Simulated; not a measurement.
# How far is PAW off for LaZn$_{5}$?

```yaml
crystal:
  lattice:
    - [5.46540, 0.00000, 0.00000]
    - [-2.73270, 4.73318, 0.00000]
    - [0.00000, 0.00000, 4.25740]
  atoms:
    - { symbol: La, position: [0.00000, 0.00000, 0.00000] }
    - { symbol: Zn, position: [0.33333, 0.66667, 0.00000] }
    - { symbol: Zn, position: [0.66667, 0.33333, 0.00000] }
    - { symbol: Zn, position: [0.50000, 0.00000, 0.50000] }
    - { symbol: Zn, position: [0.50000, 0.50000, 0.50000] }
    - { symbol: Zn, position: [0.00000, 0.50000, 0.50000] }
```

Atom numbers follow the list: La1, Zn2, Zn3, Zn4, Zn5, Zn6.

Conventional cell: a = 5.465 Å, b = 5.465 Å, c = 4.257 Å, α = 90.00°, β = 90.00°, γ = 120.00°. La (atom 1) has 18 Zn at 3.16 to 3.46 Å as nearest neighbours. Zn (atom 2) is surrounded by 6 Zn at 2.65 Å. Zn (atom 4) has 8 Zn at 2.65 to 2.73 Å as nearest neighbours.

The structure is an experimental refinement, used without relaxation.

No spin–orbit coupling, which matters for the heavy atoms here.

All numbers are computed: DFT, PBE, PAW with the program's default frozen-core files, scalar-relativistic; DFT, PBE, all-electron PAW with datasets made for the crystal, scalar-relativistic; DFT, PBE, all-electron LAPW, scalar-relativistic.

For PAW: a Γ-centred 7×7×8 k mesh, Fermi–Dirac smearing of 0.08 eV, cutoff 420 eV, no spin polarisation. The crystal-made all-electron datasets (AE datasets) take a cutoff of 280 eV at this cell. LAPW targets a basis error of 1 meV/atom. The runs share mesh, smearing and spin set-up. Plane-wave (PAW) pressures include the program's estimate of the Pulay term.

Stress and pressure are positive in compression.

No spin–orbit coupling: at heavy atoms the gradients can be off by tens of per cent for that reason.

In a metal, gradients converge slowly with the k mesh: the values move by tens of per cent from one mesh to another, at times in sign, so only the comparison on one mesh counts.

Levels count from the Fermi level.

| quantity | PAW | AE datasets | LAPW |
| --- | --- | --- | --- |
| pressure (GPa) | 0.34 | 0.36 | 0.36 |
| stress xx (GPa) | 0.23 | 0.25 | 0.25 |
| stress zz (GPa) | 0.56 | 0.57 | 0.57 |
| highest filled level at A (eV) | -0.505 | -0.504 | -0.504 |
| lowest empty level at A (eV) | 0.133 | 0.133 | 0.133 |
| highest filled level at K (eV) | -0.025 | -0.026 | -0.026 |
| lowest empty level at K (eV) | 1.523 | 1.536 | 1.536 |
| highest filled level at H (eV) | -1.829 | -1.830 | -1.830 |
| lowest empty level at H (eV) | 0.953 | 0.955 | 0.955 |
| field gradient Vzz at La1 (10²¹ V/m²) | -1.41 | -1.33 | – |
| field gradient Vzz at Zn2 (10²¹ V/m²) | -3.20 | -3.25 | – |
| field gradient Vzz at Zn4 (10²¹ V/m²) | 1.24 | 1.24 | – |

PAW's pressure differs from the LAPW value by about 0.01 GPa or less.

Timing: 3 timed runs behind this (inputs of 6 atoms) took 33 to 77 s of wall time each, on 2 threads (processor not recorded). The program was a development build.
